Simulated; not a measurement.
YN, DFT, r2SCAN, PAW with the program's default frozen-core files, scalar-relativistic, run on 1 thread of Arm Neoverse V1 on a shared host.

Structure from Materials Project entry mp-2114 (possibly hypothetical), not relaxed further. The listed cell was then made from it by scaling, straining or moving an atom.

Command: `dft run input.yaml --threads 1 --pin off --max-ram 2048MiB --backend cpu --events-out ev --progress --plain --runs-dir out`

```yaml
crystal:
  lattice:
    - [0.0, 2.4319290032, 2.4319290032]
    - [2.4319290032, 0.0, 2.4319290032]
    - [2.4319290032, 2.4319290032, 0.0]
  atoms:
    - { symbol: "Y", position: [0.0, 0.0, 0.0] }
    - { symbol: "N", position: [0.5, 0.5, 0.5] }
kpoints:
  mp_grid: { grid: [13, 13, 13] }
scf:
  occupations: { method: fermi_dirac, width: 0.08 }
hamiltonian:
  xc: r2scan
  pseudopotentials: { kind: paw }
output:
  forces: true
  stress: true
  eigenvalues: true
  efg: { contact_densities: true }
```

Q: How large is the problem that the program sets up?

A: 84 irreducible k-points, 725 plane waves at Γ, 12 bands.

Q: About how long does it take, and how much memory does it use?

A: 6.7 s of wall time for 7 SCF iterations, with a peak of 0.41 GiB. Times on shared machines scatter by tens of per cent.

Q: And the same cell and mesh by all-electron LAPW, asked for forces, stress, eigenvalues, on the same hardware?

A: 35 s, peak memory 0.48 GiB.
